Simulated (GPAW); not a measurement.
Pt:

```
Pt
1.0
     0.00000    1.96090    1.96090
     1.96090    0.00000    1.96090
     1.96090    1.96090    0.00000
Pt
1
Direct
  0.00000 0.00000 0.00000
```

* Program: GPAW 26.7.0
* Task: relaxation of cell and atoms
* Functional: PBEsol
* Dispersion: D3(BJ)+ATM
* Potentials or basis: PAW data sets generated in the run's folder for this functional
* Cutoff: 600 eV
* Basis: pw
* k mesh: 12 × 12 × 12
* Occupations: fermi-dirac, width 0.05 eV
* Spin: no spin polarisation

At the start: pressure -6.6 GPa; volume 15.08 Å³/atom.

Question: Where does the relaxation end?

Answer: Over 3 steps the energy falls by 7.2 meV/atom and the volume is 14.74 Å³/atom (-2.2 %); space group Fm-3m (No. 225, to 0.05 Å).

The path:
```
step  energy change (eV)  largest force (eV/Å)  pressure (GPa)  volume (Å³)
   1              0.0000                0.0000           -6.56        15.08
   2             -0.0070                0.0000            1.11        14.69
   3             -0.0072                0.0000           -0.04        14.74
```

Final structure:
```
Pt
1.0
     0.00000    1.94611    1.94611
     1.94611    0.00000    1.94611
     1.94611    1.94611    0.00000
Pt
1
Cartesian
  0.0000 0.0000 0.0000
```

Caveat: the real-space grid changes only in steps as the cell moves; pairwise dispersion overbinds metals, which lowers pressure and volume.

Time and hardware: the GPAW run behind this took 35 s (wall time) on one thread of Arm Neoverse V1. The host was shared with other jobs.
